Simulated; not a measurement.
NiS2 (Vaesite):

```
CELL_PARAMETERS angstrom
5.68730 0.00000 0.00000
0.00000 5.68730 0.00000
0.00000 0.00000 5.68730
ATOMIC_POSITIONS crystal
Ni 0.00000 0.50000 0.50000
Ni 0.50000 0.50000 0.00000
Ni 0.50000 0.00000 0.50000
Ni 0.00000 0.00000 0.00000
S 0.39550 0.10450 0.89550
S 0.10450 0.89550 0.39550
S 0.89550 0.39550 0.10450
S 0.60450 0.60450 0.60450
S 0.60450 0.89550 0.10450
S 0.89550 0.10450 0.60450
S 0.10450 0.60450 0.89550
S 0.39550 0.39550 0.39550
```

Alike in all runs: program unnamed; functional PBE; potentials or basis built-in PAW; cutoff 420 eV (not typed: the program's choice for these potentials); k mesh 4 × 4 × 4; occupations fermi-dirac, width 0.05 eV.

Starts and where they ended:

```csv
start,free energy over the lowest (meV/atom),net moment (μB),site or absolute moments (μB),gap
"collinear spin, ferromagnetic start of up to 0.75 μB; fixed moment 3",2.9,3.00,Ni +0.55; S +0.06,-
"collinear spin, ferromagnetic start of up to 1.5 μB; fixed moment 6",33.1,6.00,Ni +1.04; S +0.14,-
"collinear spin, ferromagnetic start of up to 1 μB; fixed moment 4",9.7,4.00,Ni +0.72; S +0.08,-
"collinear spin, program default start; fixed moment 0",1.0,0.00,-,-
"collinear spin, ferromagnetic start of up to 0.25 μB; fixed moment 1",0.4,1.00,Ni +0.19; S +0.02,-
"collinear spin, ferromagnetic start of up to 2 μB; fixed moment 8",83.8,8.00,Ni +1.31; S +0.20,-
"collinear spin, ferromagnetic start of up to 0.5 μB; fixed moment 2",0.0,2.00,Ni +0.37; S +0.04,-
"collinear spin, ferromagnetic start of up to 1.25 μB; fixed moment 5",20.4,5.00,Ni +0.88; S +0.11,-
```

All polarised runs hold their moment fixed, so the table maps the energy against it. A still lower state may exist.

Caveats: the total moment is fixed, so each spin has its own Fermi level.

Run times: 8 timed runs behind this (PBE single point; inputs of 12 atoms) took 4.2 to 9.5 s of wall time each (median 7.4 s), on 4 threads of Arm Neoverse V1. Launch command: `dft run input.yaml --threads 4 --pin off --max-ram 11264MiB --backend cpu --events-out ev --progress --plain --runs-dir out`. The hosts were shared, and the program was a development build.
